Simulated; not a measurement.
Sc: the effect of target pressure

Sc:

```
Sc
1.0
     3.20196    0.00000    0.00000
     1.50211    2.84414    0.00000
     1.54899    0.92645    2.67418
Sc
1
Cartesian
  0.0000 0.0000 0.0000
```

This isn't the form of Sc at room conditions, which is hcp.

Alike in all runs:

```yaml
Program: an electronic-structure code
Task: relaxation of cell and atoms
Functional: PBEsol
Potentials_or_basis: built-in PAW
Cutoff: "420 eV (not typed: the program's choice for these potentials)"
k_mesh: 10 × 10 × 10
Occupations: fermi-dirac, width 0.05 eV
Spin: no spin polarisation
```

Each run relaxes the cell or the atoms first.

```tsv
target pressure	relaxed volume (Å³/atom)
0 GPa	23.61
2 GPa	?
5 GPa	21.76
10 GPa	20.35
20 GPa	18.31
30 GPa	16.87
```

Question: What does the run with target pressure 2 GPa give?

Answer: Relaxed volume 22.80 Å³/atom.

Worked out: In Murnaghan's law V^(-B') rises as a straight line in P. The other rows fit best with B' = 2.7, V0 = 23.61 Å³/atom and B0 = 55 GPa, which gives 22.80 Å³/atom at 2 GPa, against the run's 22.80.

Caveats: the plane-wave basis is chosen anew once the cell has moved, so the energies of steps on either side of that aren't comparable; the PAW data sets come from PBE, with cores solved anew for the run's functional, which leaves a small shift of forces and pressure; the volume moved by over 15 % (some runs).

Cost: 6 timed runs behind this (PBEsol cell relaxation) needed 19 to 28 s of wall time each (median 23 s), on 2 threads of Arm Neoverse V1. Launch command: `dft run input.yaml --threads 2 --pin off --max-ram 5632MiB --backend cpu --events-out ev --progress --plain --runs-dir out`. The hosts were shared with other jobs. The program was a development build.
